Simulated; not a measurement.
**CaF2 with Li replacing Ca — gradients around a point defect**

Defect: Li replacing Ca, cell charge -1, 24 atoms; a supercell of CaF2 (fluorite type, Fm-3m) built from a computed structure from the Materials Project (it need not be an observed phase), with all atoms left at the host's positions.

Space group Fm-3m (No. 225); a = 11.0321 Å.

| site | Wyckoff | site symmetry | x | y | z |
| --- | --- | --- | --- | --- | --- |
| Li | 4a | m-3m | 0.0000 | 0.0000 | 0.0000 |
| Ca2 | 24d | m.mm | 0.2500 | 0.2500 | 0.0000 |
| Ca8 | 4b | m-3m | 0.5000 | 0.5000 | 0.5000 |
| F9 | 32f | .3m | 0.3750 | 0.3750 | 0.3750 |
| F12 | 32f | .3m | 0.8750 | 0.6250 | 0.6250 |

One atom of each set is listed; the run and its k-mesh use a cell of 24 atoms with edges of 7.80, 7.80, 7.80 Å.

Level of theory: DFT, PBE, plane waves and PAW, scalar-relativistic, 420 eV cutoff, Γ-centred 3×3×3 k-points, Fermi–Dirac smearing 0.01 eV, cell charge -1.

Conventions: |V_zz| ≥ |V_yy| ≥ |V_xx|, η = (V_xx − V_yy)/V_zz, C_Q = eQV_zz/h.

Moments used: Q(7Li) = -40.10 mb; Q(43Ca) = -40.80 mb. A dash for C_Q marks nuclei without such a moment.

Task: What gradients do the nuclei at and around the defect feel?

Result: The run is not spin-polarised.

| site | atoms alike | distance (Å) | V_zz (10²¹ V/m²) | η | C_Q (MHz) |
| --- | --- | --- | --- | --- | --- |
| Li | 1 | 0.00 | 0.00 | – | 0 |
| F12 | 8 | 2.39 | -0.62 | 0.00 | – |
| Ca2 | 6 | 3.90 | -0.73 | 0.83 | 0.725 |
| F9 | 8 | 4.57 | 0.19 | 0.00 | – |
| Ca8 | 1 | 5.52 | 0.00 | – | 0 |

In the pure host every site is cubic and has no gradient, so all of these come from the defect and its images.

The impurity has 8 F at 2.39 Å.

The defect repeats with the cell of 24 atoms, so it feels its images. Ca2, F9 and Ca8 lie about as near to a second image as to the first, so V_zz and η there (zeros too) aren't those beside a lone defect. A uniform background compensates the cell's charge. The neighbours have not yet relaxed around the defect (largest force 0.31 eV/Å), and relaxing can change the values around it severalfold.

The run behind this (24 atoms in its input) took 18 s of wall time on one thread of Arm Neoverse V2. Command: `dft run input.yaml --threads 1 --pin off --max-ram 2560MiB --backend cpu --events-out ev --progress --plain --runs-dir out`. The machine was shared with other jobs. The program was a development build.
